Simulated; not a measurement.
## MoPd: the effect of target pressure

The system is MoPd.

```
Pd Mo
1.0
     2.79390    0.00000    0.00000
    -1.39695    2.41958    0.00000
     0.00000    0.00000    4.56637
Pd Mo
1 1
Cartesian
  0.0000 1.6131 0.0000
  1.3969 0.8065 2.2832
```

The cell comes from a database or a generator and needn't be the stable form of this composition.

Alike in all runs:

| Item | Value |
| --- | --- |
| Program | unnamed code |
| Task | relaxation of cell and atoms |
| Functional | PBE |
| Potentials or basis | built-in PAW |
| Cutoff | 420 eV (not typed: the program's choice for these potentials) |
| k mesh | 11 × 11 × 6 |
| Occupations | fermi-dirac, width 0.05 eV |
| Spin | no spin polarisation |

Each run relaxes the cell or the atoms first.

```csv
target pressure,relaxed volume (Å³/atom)
0 GPa,15.30
2 GPa,15.17
5 GPa,14.98
10 GPa,14.70
20 GPa,?
30 GPa,13.79
```

Q: What does the run with target pressure 20 GPa give?

A: Relaxed volume 14.21 Å³/atom.

Worked out: In Murnaghan's law V^(-B') rises as a straight line in P. The other rows fit best with B' = 4.4, V0 = 15.30 Å³/atom and B0 = 228 GPa, which gives 14.21 Å³/atom at 20 GPa, against the run's 14.21.

Caveats: the plane-wave basis is chosen anew once the cell has moved, so the energies of steps on either side of that aren't comparable.

Cost: 6 timed runs behind this (PBE cell relaxation; inputs of 2 atoms) took 9.9 to 11 s of wall time each (median 10 s), on 2 threads of Arm Neoverse V2. Launch command: `dft run input.yaml --threads 2 --pin off --max-ram 5632MiB --backend cpu --events-out ev --progress --plain --runs-dir out`. The hosts were shared with other jobs. The program was a development build.
